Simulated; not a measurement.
Defects and dopants in GaN

Calculated with a plane-wave PAW code (scalar-relativistic, PAW set soft_2), not measured. The host crystal, relaxed (Kohn–Sham gap 1.88 eV):

```
Ga N
1.0
     3.18280    0.00000    0.00000
    -1.59140    2.75639    0.00000
     0.00000    0.00000    5.18520
Ga N
2 2
Direct
  0.66667 0.33333 0.49917
  0.33333 0.66667 0.99917
  0.66667 0.33333 0.87583
  0.33333 0.66667 0.37583
```

Atoms are relaxed in small periodic supercells at the host's cell. Formation energies are those of the neutral defect, with atoms from and to the elements' standard states and no corrections; they are left out where an element with a U changes, an open 4f shell is known to end too high at times, atoms moved far or the cell holds a carrier in a band. Distances are those to the atoms of the nearest element, out to 1.25 times the shortest (mean and range); atoms of other elements can lie among them. They are left out where the atom moved off its site or the cell is too small to hold the shell. Moments under 0.05 μB aren't shown.

```csv
defect,method,host atoms,formation energy (eV),moment on the added atom (μB),"nearest element, host → defect (Å)",notes
Se on an N site,PBEsol,36,–,–,4 Ga: 1.95 → 2.31 (2.31 to 2.33),c
Y on a Ga site,PBEsol,36,-0.73,–,4 N: 1.95 → 2.16 (2.16 to 2.18),–
Cd on a Ga site,PBEsol,36,–,–,4 N: 1.95 → 2.15 (2.14 to 2.16),c
In on a Ga site,PBEsol,36,1.61,–,4 N: 1.95 → 2.10,–
Sn on a Ga site,PBEsol,36,–,–,?,c
Te on an N site,PBEsol,36,–,–,4 Ga: 1.95 → 2.42 (2.42 to 2.44),c
La on a Ga site,PBEsol,36,0.82,–,4 N: 1.95 → 2.27 (2.26 to 2.29),–
Gd on a Ga site,PBEsol,36,-0.37,6.71,4 N: 1.95 → 2.18 (2.18 to 2.20),a b
Lu on a Ga site,PBEsol,36,-1.17,–,4 N: 1.95 → 2.12 (2.11 to 2.13),–
```

Notes: a, Gd without a U keeps its half-filled shell, but its 4f levels lie too near the Fermi level; b, open f or d shells may hold a state above the lowest; c, the neutral cell holds a carrier in a band of the host.

Question: What does the calculation give for the withheld row?

Answer: nearest element, host → defect (Å): 4 N: 1.95 → 2.08.

Among the PBEsol rows the formation energy rises in the order Lu on a Ga site (-1.17), Y on a Ga site (-0.73), Gd on a Ga site (-0.37), La on a Ga site (0.82), In on a Ga site (1.61).

Caveats: atoms kept the symmetry of the start, so a distorted state could lie lower; small cells.

Time and hardware: 31 of the runs behind this took 1.2 to 66 s of wall time each (median 12 s), on 8 threads of various AMD EPYC and Arm Neoverse processors. Of these: PBEsol cell relaxation (5 runs, 4 atoms), 2.3 to 4.1 s each; PBEsol single point (5 runs, 36 atoms), 3.5 to 5.3 s each; PBEsol phonon run (3 runs), 12 to 17 s each; PBEsol relaxation (13 runs, 36 atoms), 14 to 66 s each. Launch command: `dft run input.yaml --threads 8 --pin off --max-ram 16384MiB --backend cpu --events-out ev --progress --plain --runs-dir out`. This isn't a like-for-like benchmark. The machines were shared, so the times are rough. The program was a development build.
